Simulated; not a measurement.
This TiCo structure is the end of a relaxation. The cell was found from a structure generator's guess, not taken from experiment.

Level of theory: DFT PBE, scalar-relativistic, plane waves, PAW. Cutoff 420 eV, Γ-centred mesh, Gaussian smearing, no spin polarisation.

```
CELL_PARAMETERS angstrom
0.00000 2.42608 2.42608
2.42608 0.00000 2.42608
2.42608 2.42608 0.00000
ATOMIC_POSITIONS crystal
Ti 0.50000 0.50000 0.50000
Co 0.00000 0.00000 0.00000
```

Energies over the elements count from the elements' standard structures at the same level, with no fitted energy shifts.

Task: What space group does it have?

Result: Fm-3m (No. 225), the rock salt type. Conventional cell: a = 4.852 Å. Around Ti lie 6 Co at 2.43 Å and 12 Ti at 3.43 Å; Co is surrounded by 6 Ti at 2.43 Å.

Task: How far does it lie from the elements in energy?

Result: +0.08 eV/atom. It can't be a ground state, since the elements alone are lower.

Task: Is it a metal?

Result: Yes, bands cross the Fermi level on the 20×20×20 mesh.

Task: From what recipe could a structure generator have reached it?

Result: One such recipe: species swapped into a database cell of TePb (Fm-3m, No. 225). Other recipes can lead to the same cell.

The last run used a 20×20×20 mesh for its 2-atom cell and Gaussian smearing of 0.10 eV. Trial moments died out on the coarse mesh, so the last step has no spin; another magnetic start might hold. Symmetry constrained the relaxation, so the result can be a saddle point. Another cell of TiCo relaxed alike but with spin, in Pm-3m (a Materials Project cell), lies 0.48 eV/atom lower, so this cell isn't the stable form at this level.

Wall times with 2 atoms in the input, where recorded: PBE single point, 2.4 s; PBE cell relaxation (3 runs), 8.7 to 54 s each. They ran on one thread of Arm Neoverse V2. Launch command: `dft run input.yaml --threads 1 --pin off --max-ram 2560MiB --backend cpu --events-out ev --progress --plain --runs-dir out`. The times give a sense of scale, and aren't a controlled comparison. The hosts were shared with other jobs. The program was a development build.
